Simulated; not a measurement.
Crystal: MgTe.

```
CELL_PARAMETERS angstrom
0.00000 2.97240 2.97240
2.97240 0.00000 2.97240
2.97240 2.97240 0.00000
ATOMIC_POSITIONS crystal
Te 0.50000 0.50000 0.50000
Mg 0.00000 0.00000 0.00000
```

The cell comes from a database or a generator and needn't be the stable form of this composition.

Program: an electronic-structure code. Alike in all runs: potentials or basis built-in PAW; cell as given; k mesh 4 × 4 × 4; smearing fermi-dirac 0.05 eV; the mesh is coarse, so values aren't converged.

Question: Order these runs on this cell by their band gap on the k mesh, lowest first.
A. level HSE06; spin SOC, no magnetisation; cutoff (eV) 420
B. level HSEsol; spin off; cutoff (eV) 420; points for each segment of the path 4
C. level r2SCAN0; spin off; cutoff (eV) 500; points for each segment of the path 4
D. level r2SCANh; spin off; cutoff (eV) 500; points for each segment of the path 4
E. level HF; spin off; cutoff (eV) 420; points for each segment of the path 4

Answer: A (0.77 eV), B (1.06 eV), D (1.43 eV), C (2.12 eV), E (6.33 eV).

Caveats: all runs use coarse meshes; spin-orbit coupling is left out, which moves the levels of the heavy elements (some runs).

A k mesh can miss the band edges.

Wall times with 2 atoms in the input: HSE06 single point with spin-orbit coupling, 45 s; HF band structure, 75 s; r2SCAN0 band structure, 83 s; r2SCANh band structure, 85 s; HSEsol band structure, 87 s. They ran on 2 threads of Arm Neoverse V1 or Arm Neoverse V2. This isn't a like-for-like benchmark. The hosts were shared, so the times are rough. The program was a development build.
